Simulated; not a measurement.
Ga3Sn under changes of volume

One of the cells (20.830 Å³/atom); the others are scaled copies at fixed shape and fractional positions:

```xyz
4
Lattice="0.0000 3.4666 3.4666 3.4666 0.0000 3.4666 3.4666 3.4666 0.0000" Properties=species:S:1:pos:R:3 pbc="T T T"
Sn    0.0000    0.0000    0.0000
Ga    3.4666    3.4666    3.4666
Ga    5.1999    5.1999    5.1999
Ga    1.7333    1.7333    1.7333
```

The cell comes from a database or a generator and needn't be the stable form of this composition.

```yaml
Program: an electronic-structure code
Functional: PBE
Potentials_or_basis: built-in PAW
Cutoff: "420 eV (not typed: the program's choice for these potentials)"
k_mesh: 7 × 7 × 7
Occupations: fermi-dirac, width 0.05 eV
Spin: no spin polarisation
```

| volume (Å³/atom) | energy over the lowest point (meV/atom) | pressure (GPa) |
| --- | --- | --- |
| 19.580 | 29.79 | 5.5 |
| 19.997 | ? | ? |
| 20.414 | 8.78 | 2.8 |
| 20.830 | 3.20 | 1.7 |
| 21.247 | 0.43 | 0.7 |
| 21.663 | 0.00 | -0.1 |
| 22.080 | 1.45 | -0.8 |

Task: What does the run at 19.997 Å³/atom give?

Result: Energy over the lowest point 17.54 meV/atom; pressure 4.1 GPa.

Worked out: A Birch-Murnaghan fit of order 3 (a polynomial in V^(-2/3)) to the other rows has its minimum at 21.55 Å³/atom with B0 = V·E''(V) = 41 GPa and B' = 7.2. It gives 17.43 meV/atom at 19.997 Å³/atom, against the run's 17.54, and -dE/dV = 4.0 GPa, against 4.1.

Energies are extrapolated to zero smearing.

Timing: 7 timed runs behind this (PBE single point; inputs of 4 atoms) took 2.2 to 3.6 s of wall time each (median 2.6 s), on 2 threads of Arm Neoverse V1. Launch command: `dft run input.yaml --threads 2 --pin off --max-ram 5120MiB --backend cpu --events-out ev --progress --plain --runs-dir out`. The hosts were shared, and the program was a development build.
